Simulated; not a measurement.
Cell and atoms are relaxed with the symmetry kept. Start:

```cif
data_structure
_symmetry_space_group_name_H-M 'R-3m:H'
_symmetry_Int_Tables_number 166
_cell_length_a 3.2212
_cell_length_b 3.2212
_cell_length_c 18.3234
_cell_angle_alpha 90.000
_cell_angle_beta 90.000
_cell_angle_gamma 120.000
_cell_volume 164.66
loop_
_atom_site_label
_atom_site_type_symbol
_atom_site_symmetry_multiplicity
_atom_site_Wyckoff_symbol
_atom_site_fract_x
_atom_site_fract_y
_atom_site_fract_z
_atom_site_occupancy
K1 K 3 a 0.00000 0.00000 0.00000 1
Sc1 Sc 3 b 0.66667 0.33333 0.83333 1
O1 O 6 c 0.00000 0.00000 0.77383 1
```

These are results of an electronic-structure code, DFT r2SCAN, scalar-relativistic, plane waves, PAW, not measurements.

Settings: cutoff 500 eV, Γ-centred mesh 9×9×9 on the computed 4-atom cell, Gaussian smearing of 0.02 eV; no spin polarisation.

Question: What does it relax to?

Answer: The volume decreases by 0.08 Å³/atom to 13.65 Å³/atom, and the energy falls by 0.3 meV/atom. Final structure:
```yaml
crystal:
  lattice:
    - [1.60661, 0.92758, 6.10465]
    - [-1.60661, 0.92758, 6.10465]
    - [0.00000, -1.85516, 6.10465]
  atoms:
    - { symbol: K, position: [0.00000, 0.00000, 0.00000] }
    - { symbol: Sc, position: [0.50000, 0.50000, 0.50000] }
    - { symbol: O, position: [0.77403, 0.77403, 0.77403] }
    - { symbol: O, position: [0.22597, 0.22597, 0.22597] }
```

Cost: 1 run of about 1.2 core-minutes, on Arm Neoverse V1 (shared hosts).